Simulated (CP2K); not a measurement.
Runs of CP2K 2026.2 on CuO (Tenorite). Symmetry: C2/c, No. 15, monoclinic system. Conventional cell: a = 4.684 Å, b = 3.423 Å, c = 5.129 Å, α = 90.00°, β = 99.54°, γ = 90.00°. Cu (site symmetry -1) is surrounded by 4 O at 1.95 to 1.96 Å. O (site symmetry 2) has 4 Cu at 1.95 to 1.96 Å as nearest neighbours. 

| level | potentials or basis | smearing | EPS_DEFAULT | NGRIDS | points a segment of the path (NPOINTS) | bands added on the path | CUTOFF of the grids | gap on the mesh (eV) | pressure (GPa) | largest force (eV/Å) |
| --- | --- | --- | --- | --- | --- | --- | --- | --- | --- | --- |
| r2SCAN | POTENTIAL_UZH Cu GTH-SCAN-q11, O GTH-SCAN-q6; TZVP-MOLOPT-SCAN-GTH basis | fermi-dirac 0.0259 eV | 1.0E-10 | 4 | 8 | 4 | 850 Ry | none | (a) | (c) |
| TB-mBJ | POTENTIAL_UZH Cu GTH-PBE-q11, O GTH-PBE-q6; TZVP-MOLOPT-PBE-GTH basis | fermi-dirac 0.1 eV | 1.0E-10 | 5 | 6 | 2 | 850 Ry | none | - | - |
| LDA | GTH_POTENTIALS Cu GTH-PADE-q11, O GTH-PADE-q6; TZVP-MOLOPT-PBE-GTH basis | fermi-dirac 0.05 eV | 1.0E-9 | 4 | 6 | 4 | 600 Ry | none | -6.1 | 0.36 |
| PBE | POTENTIAL_UZH Cu GTH-PBE-q11, O GTH-PBE-q6; TZVP-MOLOPT-PBE-GTH basis | fermi-dirac 0.05 eV | 1.0E-10 | 4 | 10 | 6 | 600 Ry | none | 8.9 | (b) |
| PBEsol | POTENTIAL_UZH Cu GTH-PBE-q11, O GTH-PBE-q6; TZVP-MOLOPT-PBE-GTH basis | fermi-dirac 0.01 eV | 1.0E-10 | 4 | 6 | 6 | 600 Ry | none | 1.1 | 0.35 |

Alike in all rows: task band structure; no spin polarisation; cell as given; k mesh 10 × 10 × 5.

**Question.** Fill in the values left out.

**Answer.** (a) 1.0; (b) 0.25; (c) 0.30.

Caveats: the basis of atomic orbitals isn't converged, which shifts pressures, moduli and gaps; the run has no spin polarisation; semilocal functionals often make such compounds metallic where correlation or magnetic order opens a gap, which also shifts bond lengths; the potentials were made for another functional, which shifts forces and pressure (some runs); this is a model potential without an energy functional, so only levels have meaning (some runs).

A k mesh can miss the band edges.

A gap of «none» marks a metal or a gap under the smearing width.

Not every run made on this cell is shown here.

Wall times with 4 atoms in the input: LDA band structure, 2.4 min; PBEsol band structure, 3 min; PBE band structure, 3.1 min; r2SCAN band structure, 5 min; TB-mBJ band structure, 14 min. They ran on 2 threads of Arm Neoverse V1. Launch command: `OMP_NUM_THREADS=2 cp2k.psmp -i cuo_bands.inp -o cuo_bands.out`. Each time covers all that its run computed. The hosts were shared with other jobs.
